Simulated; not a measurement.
# NbRu: the effect of functional

Crystal: NbRu.

```
CELL_PARAMETERS angstrom
3.03948 0.00000 0.00000
0.00000 3.03948 0.00000
0.00000 0.00000 3.42448
ATOMIC_POSITIONS crystal
Ru 0.50000 0.50000 0.50000
Nb 0.00000 0.00000 0.00000
```

The cell isn't the ideal one: volume scaled by 1.04.

Alike in all runs:

| Property | Result |
| --- | --- |
| Program | unnamed code |
| Task | single point |
| Potentials or basis | built-in PAW |
| k mesh | 9 × 9 × 8 |
| Occupations | fermi-dirac, width 0.05 eV |
| Spin | no spin polarisation |

```csv
functional,cutoff,pressure (GPa)
LDA,420 eV (not typed: the program's choice for these potentials),-10.0
PBEsol,420 eV (not typed: the program's choice for these potentials),-5.2
r2SCAN,500 eV (not typed: the program's choice for these potentials),?
```

Q: What does the run with functional r2SCAN give?

A: Pressure -0.6 GPa.

Caveats: the PAW data sets come from PBE, with cores solved anew for the run's functional, which leaves a small shift of forces and pressure.

Wall times with 2 atoms in the input: LDA single point, 1.5 s; PBEsol single point, 1.8 s; r2SCAN single point, 4.8 s. They ran on 2 threads of Intel Xeon at 2.7 GHz. The times give a sense of scale, and aren't a controlled comparison. The hosts were shared, and the program was a development build.
